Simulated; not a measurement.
**LuSe: further runs on the relaxed cell**

One table from this session's results is given with a row withheld; the runs are named, their logs left out.

Method: DFT PBE, scalar-relativistic, plane waves, PAW.

## The system as given

It takes space group Fm-3m (No. 225, cubic). Conventional cell: a = 5.639 Å, b = 5.639 Å, c = 5.639 Å, α = 90.00°, β = 90.00°, γ = 90.00°. Lu (site symmetry m-3m) has 6 Se at 2.82 Å as nearest neighbours. Se (site symmetry m-3m) is surrounded by 6 Lu at 2.82 Å.

Structure file:

```cif
data_structure
_symmetry_space_group_name_H-M 'P 1'
_symmetry_Int_Tables_number 1
_cell_length_a 3.9873
_cell_length_b 3.9873
_cell_length_c 3.9873
_cell_angle_alpha 60.000
_cell_angle_beta 60.000
_cell_angle_gamma 60.000
_cell_volume 44.82
loop_
_atom_site_label
_atom_site_type_symbol
_atom_site_fract_x
_atom_site_fract_y
_atom_site_fract_z
_atom_site_occupancy
Lu1 Lu 0.00000 0.00000 0.00000 1
Se1 Se 0.50000 0.50000 0.50000 1
```

It is the result of an earlier relaxation at this level (volume 22.41 Å³/atom; gap on the mesh: none (metal)).

Set-up of the first run:

Input file input.yaml:

```yaml
crystal:
  lattice:
    - [0.0, 2.8194408342, 2.8194408342]
    - [2.8194408342, 0.0, 2.8194408342]
    - [2.8194408342, 2.8194408342, 0.0]
  atoms:
    - { symbol: Lu, position: [0.0, 0.0, 0.0] }
    - { symbol: Se, position: [0.5, 0.5, 0.5] }
basis:
  ecutwfc: 420
kpoints:
  mp_grid: { grid: [14, 14, 14] }
  band_path:
    path:
      - [[0.0, 0.0, 0.0], [0.5, 0.0, 0.5], [0.625, 0.25, 0.625]]
      - [[0.375, 0.375, 0.75], [0.0, 0.0, 0.0], [0.5, 0.5, 0.5], [0.5, 0.25, 0.75], [0.5, 0.0, 0.5]]
    npoints: 14
hamiltonian:
  xc: pbe
scf:
  occupations: { method: gaussian, width: 0.1 }
  n_extra_bands: 6
output:
  forces: true
  stress: true
  eigenvalues: true
  populations: true
  dos: { projected: true, de: 0.02, nscf_kmesh: { grid: [21, 21, 21] } }
  bader: true
  write_density: true
  write_potential: true
  elf: true
  volumetric_format: npy
```

The run is started by

```bash
dft run input.yaml --threads 1 --pin off --max-ram 2560MiB --backend cpu --events-out ev --progress --plain --runs-dir out
```

Among the steps run: Electronic structure at the relaxed geometry; The cell under PBEsol; Relaxing with LDA; Relaxing with PBE+D3(BJ).

One of the session's tables, all rows but one given; the rest of the session is left out.

It belongs to the step «One structure, several functionals». 

```
functional  a (Å)  b (Å)  c (Å)  volume (Å³/atom)
       PBE  3.987  3.987  3.987             22.41
    PBEsol  3.925  3.925  3.925             21.38
       LDA  3.885  3.885  3.885             20.73
PBE+D3(BJ)      ?      ?      ?                 ?
```

**Question.** Estimate the row for PBE+D3(BJ).

**Answer.** a (Å): 3.937; b (Å): 3.937; c (Å): 3.937; volume (Å³/atom): 21.58. In the column «a (Å)» it lies between PBEsol (3.925) and PBE (3.987).

Limits of these values: The final runs have no spin polarisation, so no magnetic state was tried and one may lie lower.

Wall time of the runs with 2 atoms in the input, where recorded: PBE single point, 20 s; PBE cell relaxation, 24 s; PBE+D3(BJ) cell relaxation, 50 s; PBEsol cell relaxation, 54 s; LDA cell relaxation, 63 s. They ran on one thread of Intel Xeon 6975P-C (Granite Rapids), where recorded. The times give a sense of scale, and aren't a controlled comparison. Some hosts were shared, so the times are rough. The program was a development build.
